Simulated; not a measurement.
# BaF2 (fluorite): exact exchange against the cheap answer (a further series)

How far do hybrid functionals move BaF2 (fluorite) from its cheap description, and at what price?

Computed with an electronic-structure code (DFT at several levels, plane waves, PAW, unless a step's input says otherwise).

1 further run of the same task is left out (it didn't finish). Runs told in other sessions of the task aren't counted.

### 1 The starting structure

Symmetry: Fm-3m, No. 225, cubic system. Conventional cell: a = 6.200 Å, b = 6.200 Å, c = 6.200 Å, α = 90.00°, β = 90.00°, γ = 90.00°. Ba (site symmetry m-3m) has 8 F at 2.68 Å in its first shell of neighbours. Around F (site symmetry -43m) lie 4 Ba at 2.68 Å.

Coordinates:

```xyz
3
Lattice="0.0000 3.1000 3.1000 3.1000 0.0000 3.1000 3.1000 3.1000 0.0000" Properties=species:S:1:pos:R:3 pbc="T T T"
Ba    0.0000    0.0000    0.0000
F     1.5500    1.5500    1.5500
F     4.6501    4.6501    4.6501
```

An earlier run on this cell at PBE gave 1.27 GPa at 19.862 Å³/atom (6×6×6 mesh), gap on the mesh 6.85 eV.

All runs below keep this geometry.

Levels to run, all on a 4×4×4 mesh: r²SCAN0; PBE0 form (fraction 0.1); r²SCANh. Hardware: 4 threads of Arm Neoverse V1, shared host.

An earlier series ran PBE on this mesh: volume 19.862 Å³/atom, pressure 1.27 GPa, mesh gap 6.83 eV.

### 2 r²SCAN0

input.yaml

```yaml
crystal:
  lattice:
    - [0.0, 3.1000485598, 3.1000485598]
    - [3.1000485598, 0.0, 3.1000485598]
    - [3.1000485598, 3.1000485598, 0.0]
  atoms:
    - { symbol: Ba, position: [0.0, 0.0, 0.0] }
    - { symbol: F, position: [0.25, 0.25, 0.25] }
    - { symbol: F, position: [0.75, 0.75, 0.75] }
basis:
  ecutwfc: 500
  ecutrho_ratio: 4
kpoints:
  mp_grid: { grid: [4, 4, 4] }
hamiltonian:
  xc: r2scan0
scf:
  occupations: { method: gaussian, width: 0.05 }
  n_extra_bands: 10
output:
  forces: true
  stress: true
  eigenvalues: true
  populations: true
  dos: { projected: true, de: 0.02 }
```

Run with:

```console
$ dft run input.yaml --threads 4 --pin off --max-ram 8192MiB --backend cpu --events-out ev --progress --plain --runs-dir out
```

After this run come: PBE0 form (fraction 0.1); r²SCANh.

Q: Predict the outcome of this session. Wanted: for each run, exact exchange; change of gap; pressure.

The runs gave:

| level | exact exchange | gap on the mesh (eV) | change of gap (eV) | pressure (GPa) | wall time | CPU time |
| --- | --- | --- | --- | --- | --- | --- |
| PBE (earlier series) | 0.00 | 6.83 | 0 | 1.3 | 0.47 s | 1.2 s |
| r²SCAN0 | 0.25 | 9.84 | +3.01 | -0.7 | 9.6 s | 31 s |
| PBE0 form (fraction 0.1) | 0.10 | 7.89 | +1.06 | 0.8 | 6.2 s | 20 s |
| r²SCANh | 0.10 | 8.37 | +1.54 | -0.4 | 9.1 s | 30 s |

Changes count from PBE. Times are on 4 threads of Arm Neoverse V1, shared host; the hybrid runs also made densities of states.

Against 6.83 eV at PBE, the runs with exact exchange give 7.89 (PBE0 form (fraction 0.1)) to 9.84 eV (r²SCAN0). The pressure spans -0.7 to 1.3 GPa, negative where a level wants a smaller cell on this coarse mesh, whose own error is in all of them. The median run with exact exchange took 24 times the CPU time of the cheap one. The cutoffs differ: 500 eV for r²SCAN0, 500 eV for r²SCANh, 420 eV otherwise. Gaps are over this coarse mesh alone, and total energies of different levels can't be compared. The program warned that the SCF threshold is loose for the stress of this hybrid run.

**Sources of the measured values.**

EXAFS at the Ba L₃ edge on powdered undoped crystal at 300 K gives Ba–F 2.685 Å, Ba–Ba 4.384 Å and third-shell Ba–F 5.141 Å, each ± 0.014 Å and identical to the crystallographic distance tabulated beside it [1]. Thermal expansion and zero-point motion lengthen these distances by roughly 0.4% over a static lattice, or about 0.01 Å in the first shell and 0.02 Å in the third.

In the crossluminescence excitation spectrum of a cleaved single crystal at 300 K, transitions from the Ba 5p core band to the conduction band set in at 18.1 eV [1]. This is not the fundamental gap, which opens from the F 2p states. Spin-orbit splitting raises the upper 5p level, lowering the onset by roughly 0.7 eV relative to a calculation without it; electron–hole attraction lowers it further.

Far-infrared spectra of films on a (111) BaF₂ substrate show the substrate phonon at 186 cm⁻¹ [2], where the transverse optical mode is usually found.

Ellipsometry of an evaporated film about 660 Å thick on chromium gives a best-fit index of 1.456 ± 0.002 at the mercury green line [3], lower than the index of the bulk crystal by roughly 0.02.

Sources

[1] "Effect of local environment on crossluminescence kinetics in SrF2:Ba and CaF2:Ba solid solutions" (2015, arXiv:1506.02325)
[2] "Interband absorption edge in topological insulators Bi$_2$(Te$_{1-x}$Se$_x$)$_3$" (2017, arXiv:1711.08177)
[3] "Treasure of the Past VII: Measurement of the Thickness and Refractive Index of Very Thin Films and the Optical Properties of Surfaces by Ellipsometry" (2001, doi:10.6028/jres.106.025)
